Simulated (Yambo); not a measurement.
# AlP (F-43m) in Yambo: notebook

The runs below take AlP through optical spectrum, with PBE.

All numbers are computed with Yambo 5.3.0; they aren't measurements. Logs are shortened: lines on timing, memory, paths and dates and some standing lists are left out, and cuts for length are marked.

**Measured values to compare with.**

A printed reference work, data compilation reports, for a bulk crystal of AlP at 4.2 K: band gap 2.505 eV (indirect).

The runs below are set against these values where they give the same quantity.

### 1 The crystal as given

The structure is cubic, space group F-43m (No. 216). The conventional cell has a = 5.451 Å, b = 5.451 Å, c = 5.451 Å, α = 90.00°, β = 90.00°, γ = 90.00°. Around P (site symmetry -43m) lie 4 Al at 2.36 Å. Around Al (site symmetry -43m) lie 4 P at 2.36 Å.

### 2 Optical spectrum, PBE

The input, optics0.in:

```
optics
chi
Chimod= "IP"
% BndsRnXd
 1 | 29 |
%
% LongDrXd
 1 | 0 | 0 |
%
% QpntsRXd
 1 | 1 |
%
% EnRngeXd
 0 | 20 | eV
%
% DmRngeXd
 0.1 | 0.1 | eV
%
ETStpsXd= 200
```

The input, scf.in:

```
&CONTROL
  calculation = 'scf'
  prefix = 'pwscf'
  outdir = './tmp'
  pseudo_dir = './pseudo'
/
&SYSTEM
  ibrav = 0
  nat = 2
  ntyp = 2
  ecutwfc = 44
  nbnd = 9
  occupations = 'smearing'
  smearing = 'fd'
  degauss = 0.00367493
  force_symmorphic = .true.
/
&ELECTRONS
  conv_thr = 4d-10
  electron_maxstep = 120
  mixing_beta = 0.5
/
ATOMIC_SPECIES
P     30.9738 P.upf
Al    26.9815 Al.upf
CELL_PARAMETERS angstrom
   0.0000000000    2.7255000000    2.7255000000
   2.7255000000    0.0000000000    2.7255000000
   2.7255000000    2.7255000000    0.0000000000
ATOMIC_POSITIONS crystal
P      0.7500000000    0.7500000000    0.7500000000
Al     0.0000000000    0.0000000000    0.0000000000
K_POINTS automatic
12 12 12 0 0 0
```

The input, nscf.in:

```
&CONTROL
  calculation = 'nscf'
  prefix = 'pwscf'
  outdir = './tmp'
  pseudo_dir = './pseudo'
/
&SYSTEM
  ibrav = 0
  nat = 2
  ntyp = 2
  ecutwfc = 44
  nbnd = 34
  occupations = 'fixed'
  force_symmorphic = .true.
/
&ELECTRONS
  conv_thr = 1d-08
  diago_full_acc = .true.
  diago_thr_init = 1d-06
/
ATOMIC_SPECIES
P     30.9738 P.upf
Al    26.9815 Al.upf
CELL_PARAMETERS angstrom
   0.0000000000    2.7255000000    2.7255000000
   2.7255000000    0.0000000000    2.7255000000
   2.7255000000    2.7255000000    0.0000000000
ATOMIC_POSITIONS crystal
P      0.7500000000    0.7500000000    0.7500000000
Al     0.0000000000    0.0000000000    0.0000000000
K_POINTS automatic
12 12 12 0 0 0
```

Potentials or basis: PseudoDojo 0.4.1 SR PBE standard.

Run with:

```sh
OMP_NUM_THREADS=1 pw.x -in scf.in > scf.out
OMP_NUM_THREADS=1 pw.x -in nscf.in > nscf.out
cd tmp/pwscf.save; p2y; mv SAVE ../..; cd ../..
OMP_NUM_THREADS=1 yambo
OMP_NUM_THREADS=1 yambo -F optics0.in -J optics0 -C optics0_out
```

Yambo's report:

```text
[... sections 02.01 to 02.04 as in the set-up run ...]

  [02.05] Energies & Occupations
  ==============================

  [X] === General ===
  [X] Electronic Temperature                        :  0.000000  0.000000 [eV K]
  [X] Bosonic    Temperature                        :  0.000000  0.000000 [eV K]
  [X] Finite Temperature mode                       : no
  [X] El. density                                   :  0.19757E+24 [cm-3]
  [X] Fermi Level                                   :  5.078433 [eV]

  [X] === Gaps and Widths ===
  [X] Conduction Band Min                           :  1.566638 [eV]
  [X] Valence Band Max                              :  0.000000 [eV]
  [X] Filled Bands                                  :   4
  [X] Empty Bands                                   :    5   34
  [X] Direct Gap                                    :  3.326307 [eV]
  [X] Direct Gap localized at k                     :  1
  [X] Indirect Gap                                  :  1.566638 [eV]
  [X] Indirect Gap between kpts                     :    1   43
  [X] Last valence band width                       :  2.830581 [eV]
  [X] 1st conduction band width                     :  2.792122 [eV]

 [03] Transferred momenta grid and indexing
 ==========================================

 IBZ Q-points                                      :   72
 BZ  Q-points                                      :  1728

 K/Q-points units:
 rlu = crystal or reduced units; cc = cartesian coordinates; iku = interal k-units

 Q [ 1]         [rlu]:  0.000000  0.000000  0.000000
 Q [ 2]         [rlu]:  0.74145E-19  0.74145E-19  0.83333E-01
 Q [ 3]         [rlu]: -0.23536E-17 -0.23536E-17  0.16667
 Q [ 4]         [rlu]: -0.29636E-17 -0.29636E-17  0.25000
 Q [ 5]         [rlu]: -0.47072E-17 -0.47072E-17  0.33333
 Q [ 6]         [rlu]: -0.36943E-16 -0.91874E-17  0.41667
 Q [ 7]         [rlu]:  0.59272E-17  0.59272E-17 -0.50000
 Q [ 8]         [rlu]: -0.49529E-17  0.83333E-01  0.83333E-01
 Q [ 9]         [rlu]: -0.11302E-16  0.83333E-01  0.16667
 Q [10]         [rlu]:  0.14829E-18  0.83333E-01  0.25000
 Q [11]         [rlu]: -0.29636E-17  0.83333E-01  0.33333
 Q [12]         [rlu]:  0.38060E-16  0.83333E-01  0.41667
 Q [13]         [rlu]:  0.16301E-16  0.83333E-01  0.50000
 Q [14]         [rlu]: -0.18132E-17  0.83333E-01 -0.41667
 Q [15]         [rlu]: -0.82016E-18  0.83333E-01 -0.33333
[... 33 lines left out ...]
 Q [49]         [rlu]:  0.083333  0.250000  0.333333
 Q [50]         [rlu]:  0.083333  0.250000  0.416667

 Remaining 22 points informations can be written running with -fatlog

 [WARNING] [Xd] User bands 1-29 break level degeneracy

 [04] Dipoles
 ============

  [04.01] Setup: observables and procedures
  =========================================

  [WF-Oscillators/G space/Transverse up loader] Normalization (few states)  min/max  :  0.22050E-17   1.0000

  [WR./optics0//ndb.dipoles]------------------------------------------------------
   Brillouin Zone Q/K grids (IBZ/BZ)                :    72  1728    72  1728
   RL vectors                                       :  1893 [WF]
   Fragmentation                                    : yes
   Electronic Temperature                           :  0.000000 [K]
   Bosonic    Temperature                           :  0.000000 [K]
   DIP band range                                   :   1  29
   DIP band range limits                            :   4   5
   DIP e/h energy range                             : -1.000000 -1.000000 [eV]
   RL vectors in the sum                            :  1893
   [r,Vnl] included                                 : yes
   Bands ordered                                    : yes
   Direct v evaluation                              : no
   Approach used                                    : G-space v
   Dipoles computed                                 : R V P [G-space]
   Wavefunctions                                    : Perdew, Burke & Ernzerhof(X)+Perdew, Burke & Ernzerhof(C)

  [WARNING] [r,Vnl^pseudo] included in position and velocity dipoles.

  [WARNING] In case H contains other non local terms, these are neglected

 [05] Optics
 ===========

 [X-CG] R(p) Tot o/o(of R):    6272  172800     100
```

It took 33 s on 1 thread of Arm Neoverse V2, shared host; peak memory 0.24 GiB.

Results:

```
Band gap on the k mesh, mean-field level       : 1.57 eV, indirect (least direct gap 3.33 eV)
Absorption peak                                : 4.52 eV
Electronic dielectric constant along the field : 8.71
```

Dielectric function (along the field direction of the input):
```csv
energy (eV),real part,imaginary part
0.30,8.74,0.16
0.80,8.93,0.17
1.31,9.32,0.20
1.81,9.98,0.25
2.31,11.08,0.35
2.81,13.02,0.60
3.32,17.21,1.80
3.82,21.89,9.88
4.32,17.22,24.97
4.82,-3.75,22.76
5.33,-2.18,13.88
5.83,-7.83,9.66
6.33,-6.08,9.49
6.83,-5.02,6.09
7.34,-4.58,4.46
7.84,-4.54,3.46
8.34,-3.15,2.13
8.84,-3.06,2.85
9.35,-2.42,1.85
9.85,-2.59,1.25
10.35,-1.86,1.15
10.85,-1.78,0.84
11.36,-1.38,0.84
11.86,-1.15,0.52
12.36,-0.86,0.46
12.86,-0.81,0.38
13.37,-0.69,0.45
13.87,-0.54,0.26
14.37,-0.37,0.23
14.87,-0.22,0.31
15.38,-0.18,0.30
15.88,-0.14,0.21
16.38,-0.07,0.19
16.88,-0.02,0.15
17.39,0.06,0.16
17.89,0.14,0.13
18.39,0.15,0.14
18.89,0.20,0.08
19.40,0.26,0.07
20.00,0.32,0.08
```

Caveat: independent-particle spectra lack excitons.

### 3 Optical spectrum, PBE

The input, optics1.in:

```
optics
chi
Chimod= "HARTREE"
% BndsRnXd
 1 | 29 |
%
NGsBlkXd= 3 Ry
% LongDrXd
 1 | 0 | 0 |
%
% QpntsRXd
 1 | 1 |
%
% EnRngeXd
 0 | 20 | eV
%
% DmRngeXd
 0.1 | 0.1 | eV
%
ETStpsXd= 200
```

scf.in is that of step 2.

nscf.in is that of step 2.

Potentials or basis: PseudoDojo 0.4.1 SR PBE standard.

Run with:

```sh
OMP_NUM_THREADS=1 pw.x -in scf.in > scf.out
OMP_NUM_THREADS=1 pw.x -in nscf.in > nscf.out
cd tmp/pwscf.save; p2y; mv SAVE ../..; cd ../..
OMP_NUM_THREADS=1 yambo
OMP_NUM_THREADS=1 yambo -F optics1.in -J optics1 -C optics1_out
```

Yambo's report:

```text
[... sections 02.01 to 02.04 as in the set-up run ...]

  [02.05] Energies & Occupations
  ==============================

  [X] === General ===
  [X] Electronic Temperature                        :  0.000000  0.000000 [eV K]
  [X] Bosonic    Temperature                        :  0.000000  0.000000 [eV K]
  [X] Finite Temperature mode                       : no
  [X] El. density                                   :  0.19757E+24 [cm-3]
  [X] Fermi Level                                   :  5.078433 [eV]

  [X] === Gaps and Widths ===
  [X] Conduction Band Min                           :  1.566638 [eV]
  [X] Valence Band Max                              :  0.000000 [eV]
  [X] Filled Bands                                  :   4
  [X] Empty Bands                                   :    5   34
  [X] Direct Gap                                    :  3.326307 [eV]
  [X] Direct Gap localized at k                     :  1
  [X] Indirect Gap                                  :  1.566638 [eV]
  [X] Indirect Gap between kpts                     :    1   43
  [X] Last valence band width                       :  2.830581 [eV]
  [X] 1st conduction band width                     :  2.792122 [eV]
[... 62 lines left out ...]

 [WARNING] [Xd] User bands 1-29 break level degeneracy

 [04] Dipoles
 ============

  [04.01] Setup: observables and procedures
  =========================================

  [WF-Oscillators/G space/Transverse up loader] Normalization (few states)  min/max  :  0.22050E-17   1.0000

  [WR./optics1//ndb.dipoles]------------------------------------------------------
   Brillouin Zone Q/K grids (IBZ/BZ)                :    72  1728    72  1728
   RL vectors                                       :  1893 [WF]
   Fragmentation                                    : yes
   Electronic Temperature                           :  0.000000 [K]
   Bosonic    Temperature                           :  0.000000 [K]
   DIP band range                                   :   1  29
   DIP band range limits                            :   4   5
   DIP e/h energy range                             : -1.000000 -1.000000 [eV]
   RL vectors in the sum                            :  1893
   [r,Vnl] included                                 : yes
   Bands ordered                                    : yes
   Direct v evaluation                              : no
   Approach used                                    : G-space v
   Dipoles computed                                 : R V P [G-space]
   Wavefunctions                                    : Perdew, Burke & Ernzerhof(X)+Perdew, Burke & Ernzerhof(C)

  [WARNING] [r,Vnl^pseudo] included in position and velocity dipoles.

  [WARNING] In case H contains other non local terms, these are neglected

 [05] Optics
 ===========

 [X-CG] R(p) Tot o/o(of R):    6272  172800     100
```

Run time: 43 s. Hardware: 1 thread of Arm Neoverse V2, shared host; peak memory 0.44 GiB.

Results:

| Property | Result |
| --- | --- |
| Band gap on the k mesh, mean-field level | 1.57 eV, indirect (least direct gap 3.33 eV) |
| Absorption peak | 4.52 eV |
| Electronic dielectric constant along the field | 7.56 |
| Electronic dielectric constant along the field, independent particles | 8.71 |

Dielectric function (along the field direction of the input):
| energy (eV) | real part | imaginary part |
| --- | --- | --- |
| 0.30 | 7.58 | 0.12 |
| 0.90 | 7.78 | 0.14 |
| 1.61 | 8.34 | 0.18 |
| 2.31 | 9.46 | 0.28 |
| 3.02 | 12.01 | 0.65 |
| 3.62 | 17.76 | 5.39 |
| 4.32 | 14.57 | 18.09 |
| 5.03 | -2.28 | 15.71 |
| 5.73 | -6.65 | 12.05 |
| 6.33 | -3.06 | 8.15 |
| 7.04 | -2.69 | 5.40 |
| 7.74 | -3.41 | 4.34 |
| 8.44 | -2.18 | 2.25 |
| 9.05 | -2.34 | 2.45 |
| 9.75 | -1.97 | 2.31 |
| 10.45 | -1.43 | 1.52 |
| 11.16 | -1.21 | 0.99 |
| 11.76 | -1.18 | 0.80 |
| 12.46 | -0.65 | 0.65 |
| 13.17 | -0.41 | 0.56 |
| 13.87 | -0.51 | 0.42 |
| 14.47 | -0.27 | 0.28 |
| 15.18 | -0.06 | 0.34 |
| 15.88 | -0.04 | 0.34 |
| 16.58 | 0.07 | 0.32 |
| 17.19 | 0.10 | 0.27 |
| 17.89 | 0.17 | 0.23 |
| 18.59 | 0.19 | 0.29 |
| 19.30 | 0.25 | 0.16 |
| 20.00 | 0.34 | 0.15 |

Caveat: these spectra lack excitons.

### 4 Against experiment

Step 2. A measured gap of AlP is 2.505 eV (indirect; 4.2 K; a printed reference work, data compilation); the calculated 1.57 eV misses it by -0.94 eV. The value is that of PBE on a finite k mesh, which can miss the band edges, without temperature or zero-point motion. Semilocal functionals fall short of measured gaps as a rule.

Step 3. Measured gap of AlP: 2.505 eV (indirect; 4.2 K; a printed reference work, data compilation). This calculation gives 1.57 eV (-0.94 eV). The value is that of PBE on a finite k mesh, which can miss the band edges, without temperature or zero-point motion. Semilocal functionals fall short of measured gaps as a rule.
